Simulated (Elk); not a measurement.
## A series in volume per atom on Sn

All results are calculated (Elk 11.2.3 patched). All-electron APW+lo DFT of a crystal at fixed atoms; charges and moments inside the muffin-tin spheres and between them, moments signed along the start.

Cell of the first row (space group Im-3m, No. 229):
```
cell vectors (Å)
  -1.8560     1.8560     1.8560
   1.8560    -1.8560     1.8560
   1.8560     1.8560    -1.8560
atoms (fractions of the cell vectors)
Sn  0.00000  0.00000  0.00000
```

Settings of every row: method all-electron APW+lo; functional PBE; relativity scalar; k mesh 12x12x12; filling fermi-dirac; smearing width 0.0544 eV; radius times cutoff 8; density cutoff 16 1/bohr; wave l max 10; potential l max 7; inner l max 3; radial mesh scale 2; empty states per atom 8; radial step 4; loop limit 120; point nuclei yes; added local orbitals none.

Atom:
```csv
element,start moment (sign of the seed field),sphere radius (Å)
Sn,0,1.3759
```

Limits: the cell comes from a prototype or a list of computed structures and needn't be the stable phase.

```csv
row,volume per atom (Å³),interstitial charge (electrons)
1,25.573,1.913057
2,26.117,?
3,26.389,1.936625
4,26.661,1.943923
5,26.933,1.950988
6,27.205,1.957776
7,27.477,1.964355
8,27.749,1.970692
9,28.021,1.976842
10,28.293,1.982758
11,28.837,1.994041
```

Question: what interstitial charge should row 2 give?

Worked fit of interstitial charge. Take t = volume per atom − 27, in Å³. The shown rows have t = -1.427, -0.611, -0.339, -0.067, 0.205, 0.477, 0.749, 1.021, 1.293, 1.837. Least squares give interstitial charge = 1.9526388 + 0.02540291 × t − 0.00159232 × t² electrons; a straight line predicts inner rows, each left out in turn, worse (root mean square 0.0011 against 8.4e-05 electrons). The rows lie off it by -0.000089, 0.000102, 0.000079, 0.000058, -0.000003, -0.000039, -0.000080, -0.000073, -0.000065, 0.000110 (root mean square 7.6e-05 electrons), a smooth pattern that one more power would take up: the form is only approximate. The withheld row has t = -0.883, so the fit gives 1.9526388 + 0.02540291 × (-0.883) − 0.00159232 × (-0.883)² = 1.928967 electrons.

The calculation gave 1.929037 electrons. The fit lies 0.000070 electrons (0.086 % of the column's range) below it; its largest miss of a shown row is 0.000110 electrons.

Cost: 11 timed runs behind this needed 21 to 24 s of wall time each (median 23 s), on one thread of Arm Neoverse N1 (where recorded). Launch command of the longest: `OMP_NUM_THREADS=1 elk`. Some hosts were shared, so the times are rough.
